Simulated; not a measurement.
# InTe (Fm-3m): a series of runs, part 2 of 2

Earlier steps stand in the parts before.

### 3 Single point, PBE+D3(BJ), 27.47 Å³/atom (volume scaled by 0.94)

File input.yaml:

```yaml
crystal:
  lattice:
    - [0.0, 3.0171252148, 3.0171252148]
    - [3.0171252148, 0.0, 3.0171252148]
    - [3.0171252148, 3.0171252148, 0.0]
  atoms:
    - { symbol: Te, position: [0.5, 0.5, 0.5] }
    - { symbol: In, position: [0.0, 0.0, 0.0] }
hamiltonian:
  xc: pbe
  pseudopotentials: { kind: paw }
  dispersion: d3bj
kpoints:
  mp_grid: { grid: [8, 8, 8] }
scf:
  occupations: { method: fermi_dirac, width: 0.05 }
output:
  forces: true
  stress: true
  eigenvalues: true
```

Potentials or basis: built-in PAW.

Run with:

```bash
$ dft run input.yaml --threads 2 --pin off --max-ram 5120MiB --backend cpu --events-out ev --progress --plain --runs-dir out
```

The log of the run:

```text
Warning: RAYON_NUM_THREADS=2 ignored (pool sized by the plan → 2); use --threads N
Engine: dft, aarch64-unknown-linux-gnu
Pseudopotentials: kind: paw
Pseudopotential: Te, paw, valence charge 16, recommended cutoff 420 eV (normal), Te.paw
Pseudopotential: In, paw, valence charge 13, recommended cutoff 420 eV (normal), In.paw
Functional definition: PBE
  parameter kappa = 0.804
  parameter beta = 0.06672455060314922
  exchange = pbe_x(kappa = kappa, mu = beta*pi^2/3)
  correlation = pbe_c(beta = beta)
Crystal: 2 atoms, lattice volume = 54.930 Å³
Basis set: ecut = 420 eV, 1067 PW (Γ), exchange–correlation on 60×60×60 points (8 copies of the dense FFT grid, shifted against one another)
Bands: 19, of which v1, the nominal top of the filled ones, is band 15 counted from 1 (14 counted from 0)
Symmetry: 48 space group operations
Space group: Fm-3m (ITA 225), of the structure as read, at distance tolerance 3.8e-5 Å
k-points: 29 of 512
Non-local potential: Te, projectors of the file, l = 0: 2, l = 1: 2, l = 2: 2, l = 3: 2
Non-local potential: In, projectors of the file, l = 0: 2, l = 1: 2, l = 2: 2, l = 3: 2
PAW form: soft (Blöchl's): semilocal exchange-correlation on the pseudo side does not see the compensation charge
PAW one-centre angular grid: Te, 590 points (default); XC on 64 Gauss nodes
PAW one-centre angular grid: In, 590 points (default); XC on 64 Gauss nodes
Initial density: superposition of atomic densities (neutral atoms: chi_scale 0, normalization atom), corrected by the library's trained network
Initial wavefunctions: pseudopotential atomic-orbital guess
Functional: x = pbe(κ = 0.804, μ = 0.2195149727645171), c = pbe(β = 0.06672455060314922)
SCF iter   1: F=—  HF=-12579.096351 eV  |F-HF|=—  |Δ(HF+E_count)|=         —  Δρ=1.07e-3  dr2=4.05e-4  ethr=1.77e-3  ⟨swp⟩=6.2  Hψ=2871  notcnv=0
preconditioner: auto → none  [insulator: Δε(μ)=0.143 eV  Ē_g=14.635 eV  σ=0.050 eV  W_gap=0.57  n_scr=14 (ndim 8)  ℏωp=21.8 eV  f_vac=0.006  D(μ)=1.23/eV (n_scr^D=8)  ε∞_Penn≈3.2]
SCF iter   2: F=—  HF=-12579.095128 eV  |F-HF|=—  |Δ(HF+E_count)|=   1.22e-3  Δρ=4.94e-4  dr2=1.82e-4  ethr=1.40e-6  ⟨swp⟩=2.2  Hψ=1223  notcnv=0
SCF iter   3: F=—  HF=-12579.095143 eV  |F-HF|=—  |Δ(HF+E_count)|=   1.53e-5  Δρ=2.20e-4  dr2=1.45e-5  ethr=6.29e-7  ⟨swp⟩=2.0  Hψ=972  notcnv=0
SCF iter   4: F=—  HF=-12579.095168 eV  |F-HF|=—  |Δ(HF+E_count)|=   2.42e-5  Δρ=9.22e-5  dr2=3.26e-6  ethr=5.00e-8  ⟨swp⟩=2.0  Hψ=682  notcnv=0
SCF iter   5: F=—  HF=-12579.095168 eV  |F-HF|=—  |Δ(HF+E_count)|=   2.17e-7  Δρ=1.67e-5  dr2=2.28e-7  ethr=1.12e-8  ⟨swp⟩=2.0  Hψ=963  notcnv=0
SCF iter   6: F=-12579.095168 eV  HF=-12579.095168 eV  |F-HF|=3.35e-8  |Δ(HF+E_count)|=   9.49e-8  Δρ=8.38e-6  dr2=3.16e-8  ethr=3.45e-10  ⟨swp⟩=6.0  Hψ=2497  notcnv=0
SCF 1 converged in 6 iterations: F = -12579.095168 eV  dr2 = 3.16e-8
SCF converged after 6 iterations
Free energy (F): -12579.095168 eV
Harris-Foulkes:  -12579.095168 eV  (|F-HF|=3.35e-8)
Internal energy: -12579.085083 eV  (E = F + TS)
E sigma→0 (E₀):  -12579.090125 eV
Entropy (-TS):   -0.010084 eV (-5.042 meV/atom)
Fermi energy:    11.050812 eV
--- Per-component energies (eV) ---
  E_band       = -252.531193
  E_kinetic    = 424.631283
  E_local      = -2226.107996  (includes V_loc(G=0)·N_el)
  E_nonlocal   = 56.846058
  E_hartree    = 1189.235513
  E_xc         = -341.185274
  E_vxc        = -205.447635  (∫ρ·V_xc dr)
  E_paw        = -8815.811260  (= ΣΔE_a)
  E_vpaw       = -680.912916  (= ΣTr[D̂ρ^β])
  E_aug_tail   = -0.000153  (compensation charges beyond the density's cutoff)
  E_ewald      = -2865.843956
  E_disp       = -0.849297  (pairwise vdW)
  E_smearing   = -0.010084  (= −TS)
  E_closure    = -0.000000  (closes the sum)
  Σ components = -12579.095168   (vs F -12579.095168, Δ=0.00e0)
--- Forces (eV/Å), atoms counted from 1 ---
  atom   1  Te     0.00000000    -0.00000000     0.00000000
  atom   2  In    -0.00000000     0.00000000     0.00000000
  max |Σ_I F_I| component: 4.01e-29 eV/Å
--- Stress (GPa, compression-positive) ---
        4.356115       0.000000       0.000000
       -0.000000       4.356115       0.000000
       -0.000000      -0.000000       4.356115
  P = ⅓ Tr σ = 4.3561 GPa (43.561 kbar)
--- Band table (eV; the first three rows and the last of 29) ---
  k-point 0: bands = ["-26.2822", "-26.2822", "-26.2776", "-26.2776", "-26.2776", "-3.9225", "-3.9225", "-3.8957", "-3.8957", "-3.8957", "-2.1804", "8.9755", "9.1416", "9.1416", "9.1416", "16.3710", "16.3710", "16.3710", "16.4109"]
  k-point 1: bands = ["-26.2821", "-26.2821", "-26.2775", "-26.2774", "-26.2774", "-3.9282", "-3.9282", "-3.8960", "-3.8914", "-3.8914", "-2.0371", "7.2250", "9.1650", "9.1650", "10.6716", "15.2223", "15.3785", "15.3785", "16.5636"]
  k-point 2: bands = ["-26.2820", "-26.2820", "-26.2772", "-26.2769", "-26.2769", "-3.9438", "-3.9438", "-3.8973", "-3.8794", "-3.8794", "-1.6376", "5.4717", "9.2447", "9.2447", "11.6634", "14.0797", "14.0797", "14.1809", "16.9344"]
  k-point 28: bands = ["-26.2825", "-26.2814", "-26.2767", "-26.2767", "-26.2752", "-4.1105", "-3.9360", "-3.8839", "-3.8839", "-3.8426", "-0.0986", "5.1356", "6.0831", "6.0831", "11.3423", "13.5185", "16.2121", "16.2121", "19.4307"]
```

It took 0.8 s on 2 threads of Arm Neoverse V2, shared host; peak memory 0.33 GiB.

Results:

```yaml
Free_energy: -12579.0952 eV
Pressure: 4.4 GPa
Band_gap_on_the_k_mesh: none (metal or under the smearing width)
```

Caveat: pairwise dispersion overbinds metals, which lowers pressure and volume.

### 4 Single point, PBE+D3(BJ), 28.05 Å³/atom (volume scaled by 0.96)

input.yaml: that of step 3 with these lines changed.

```diff
@@ -2,5 +2,5 @@
   lattice:
-    - [0.0, 3.0171252148, 3.0171252148]
-    - [3.0171252148, 0.0, 3.0171252148]
-    - [3.0171252148, 3.0171252148, 0.0]
+    - [0.0, 3.0383732756, 3.0383732756]
+    - [3.0383732756, 0.0, 3.0383732756]
+    - [3.0383732756, 3.0383732756, 0.0]
   atoms:
```

Run with:

```bash
$ dft run input.yaml --threads 2 --pin off --max-ram 5120MiB --backend cpu --events-out ev --progress --plain --runs-dir out
```

Wall time 0.8 s (2 threads of Arm Neoverse V2, shared host); peak memory 0.33 GiB.

It converged, with:

- Free energy: -12579.1219 eV
- Pressure: 3.0 GPa
- Band gap on the k mesh: none (metal or under the smearing width)

Caveat: pairwise dispersion overbinds metals, which lowers pressure and volume.

### 5 Single point, PBE+D3(BJ), 28.63 Å³/atom (volume scaled by 0.98)

input.yaml: that of step 4 with these lines changed.

```diff
@@ -2,5 +2,5 @@
   lattice:
-    - [0.0, 3.0383732756, 3.0383732756]
-    - [3.0383732756, 0.0, 3.0383732756]
-    - [3.0383732756, 3.0383732756, 0.0]
+    - [0.0, 3.0593282362, 3.0593282362]
+    - [3.0593282362, 0.0, 3.0593282362]
+    - [3.0593282362, 3.0593282362, 0.0]
   atoms:
```

Run with:

```bash
$ dft run input.yaml --threads 2 --pin off --max-ram 5120MiB --backend cpu --events-out ev --progress --plain --runs-dir out
```

Run time: 0.84 s. Hardware: 2 threads of Arm Neoverse V2, shared host; peak memory 0.34 GiB.

Results (log left out):

```yaml
Free_energy: -12579.1394 eV
Pressure: 1.8 GPa
Band_gap_on_the_k_mesh: none (metal or under the smearing width)
```

Caveat: pairwise dispersion overbinds metals, which lowers pressure and volume.

### 6 Single point, PBE+D3(BJ), 29.22 Å³/atom

input.yaml: that of step 5 with these lines changed.

```diff
@@ -2,5 +2,5 @@
   lattice:
-    - [0.0, 3.0593282362, 3.0593282362]
-    - [3.0593282362, 0.0, 3.0593282362]
-    - [3.0593282362, 3.0593282362, 0.0]
+    - [0.0, 3.08, 3.08]
+    - [3.08, 0.0, 3.08]
+    - [3.08, 3.08, 0.0]
   atoms:
@@ -20 +20,5 @@
   eigenvalues: true
+  write_density: true
+  write_potential: true
+  elf: true
+  volumetric_format: npy
```

Potentials or basis: built-in PAW.

Run with:

```bash
$ dft run input.yaml --threads 2 --pin off --max-ram 5120MiB --backend cpu --events-out ev --progress --plain --runs-dir out
```

Run time: 1.1 s. Hardware: 2 threads of Arm Neoverse V2, shared host; peak memory 0.34 GiB.

Results (log left out):

```yaml
Free_energy: -12579.1488 eV
Pressure: 0.8 GPa
Band_gap_on_the_k_mesh: none (metal or under the smearing width)
```

Caveat: pairwise dispersion overbinds metals, which lowers pressure and volume.

### 7 Single point, PBE+D3(BJ), 29.80 Å³/atom (volume scaled by 1.02)

input.yaml: that of step 6 with these lines changed.

```diff
@@ -2,5 +2,5 @@
   lattice:
-    - [0.0, 3.08, 3.08]
-    - [3.08, 0.0, 3.08]
-    - [3.08, 3.08, 0.0]
+    - [0.0, 3.1003979454, 3.1003979454]
+    - [3.1003979454, 0.0, 3.1003979454]
+    - [3.1003979454, 3.1003979454, 0.0]
   atoms:
```

Run with:

```bash
$ dft run input.yaml --threads 2 --pin off --max-ram 5120MiB --backend cpu --events-out ev --progress --plain --runs-dir out
```

It took 1.1 s on 2 threads of Arm Neoverse V2, shared host; peak memory 0.34 GiB.

The run converged. Its results:

```
Free energy            : -12579.1509 eV
Pressure               : -0.2 GPa
Band gap on the k mesh : none (metal or under the smearing width)
```

Caveat: pairwise dispersion overbinds metals, which lowers pressure and volume.

### 8 Single point, PBE+D3(BJ), 30.39 Å³/atom (volume scaled by 1.04)

File input.yaml:

```yaml
crystal:
  lattice:
    - [0.0, 3.1205309638, 3.1205309638]
    - [3.1205309638, 0.0, 3.1205309638]
    - [3.1205309638, 3.1205309638, 0.0]
  atoms:
    - { symbol: Te, position: [0.5, 0.5, 0.5] }
    - { symbol: In, position: [0.0, 0.0, 0.0] }
hamiltonian:
  xc: pbe
  pseudopotentials: { kind: paw }
  dispersion: d3bj
kpoints:
  mp_grid: { grid: [8, 8, 8] }
scf:
  occupations: { method: fermi_dirac, width: 0.05 }
output:
  forces: true
  stress: true
  eigenvalues: true
```

Run with:

```bash
$ dft run input.yaml --threads 2 --pin off --max-ram 5120MiB --backend cpu --events-out ev --progress --plain --runs-dir out
```

It took 0.98 s on 2 threads of Arm Neoverse V2, shared host; peak memory 0.34 GiB.

Results (log left out):

- Free energy: -12579.1466 eV
- Pressure: -1.0 GPa
- Band gap on the k mesh: none (metal or under the smearing width)

Caveat: pairwise dispersion overbinds metals, which lowers pressure and volume.

### 9 Single point, PBE+D3(BJ), 30.97 Å³/atom (volume scaled by 1.06)

input.yaml: that of step 8 with these lines changed.

```diff
@@ -2,5 +2,5 @@
   lattice:
-    - [0.0, 3.1205309638, 3.1205309638]
-    - [3.1205309638, 0.0, 3.1205309638]
-    - [3.1205309638, 3.1205309638, 0.0]
+    - [0.0, 3.1404074931, 3.1404074931]
+    - [3.1404074931, 0.0, 3.1404074931]
+    - [3.1404074931, 3.1404074931, 0.0]
   atoms:
```

Potentials or basis: built-in PAW.

Run with:

```bash
$ dft run input.yaml --threads 2 --pin off --max-ram 5120MiB --backend cpu --events-out ev --progress --plain --runs-dir out
```

It took 0.98 s on 2 threads of Arm Neoverse V2, shared host; peak memory 0.34 GiB.

Results (log left out):

```yaml
Free_energy: -12579.1366 eV
Pressure: -1.7 GPa
Band_gap_on_the_k_mesh: none (metal or under the smearing width)
```

Caveat: pairwise dispersion overbinds metals, which lowers pressure and volume.

### 10 Equation of state, PBE+D3(BJ)

This step only gathers the single runs of the series.

Results:

| Item | Value |
| --- | --- |
| Equilibrium volume | 29.69 Å³/atom |
| Bulk modulus | 46 GPa |
| Pressure derivative of the bulk modulus | 5.0 |

Energy against volume, from the lowest point:
```
volume (Å³/atom)  energy (meV/atom)
          27.465              27.89
          28.049              14.51
          28.634               5.76
          29.218               1.06
          29.802               0.00
          30.387               2.16
          30.971               7.19
```

The run has no spin-orbit coupling, so splittings on Te are missing. Zero-point motion and thermal expansion aren't in these numbers.
